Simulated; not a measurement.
# Formation energy of LiIn

The computed numbers are results of PBE, scalar-relativistic (no spin polarisation) in a plane-wave PAW code at 420 eV, Γ-centred 8×8×8 mesh, 0.05 eV Gaussian smearing. The datasets are the program's generated set soft_2.

The chain of runs began from a cell as deposited in COD, expanded in volume.

It takes space group Fd-3m (No. 227, cubic). The conventional cell has a = 6.902 Å, b = 6.902 Å, c = 6.902 Å, α = 90.00°, β = 90.00°, γ = 90.00°. Li (site symmetry -43m) has 4 In at 2.99 Å and 4 Li at 2.99 Å as nearest neighbours. In (site symmetry -43m) is surrounded by 4 In at 2.99 Å and 4 Li at 2.99 Å. (Shells end 15 % past the nearest neighbour.)

The elements were computed in their standard states with the same datasets, cutoff and functional. Absolute energies hang on the potentials; compare differences alone.

Energy of the relaxed cell (4 atoms, smearing extrapolated to zero): -11606.139 eV. Elements, in eV/atom: Li -204.686, In -5597.847.

Q: What is the formation energy?

A: [-11606.139 − (2 × -204.686 + 2 × -5597.847)] / 4 = -0.27 eV/atom, or -26 kJ per mole of atoms.

The value is for 0 K, without zero-point energy. A negative value shows stability against the elements alone, not against other compounds or structures.

Cost: the PBE single point behind this (4 atoms in its input) took 22 s (wall time) on 2 threads of Arm Neoverse V2, with a peak memory of 0.41 GiB. Launch command: `dft run input.yaml --threads 2 --pin off --max-ram 2662MiB --backend cpu --events-out ev --progress --plain --runs-dir out`. The host was shared with other jobs. The program was a development build.
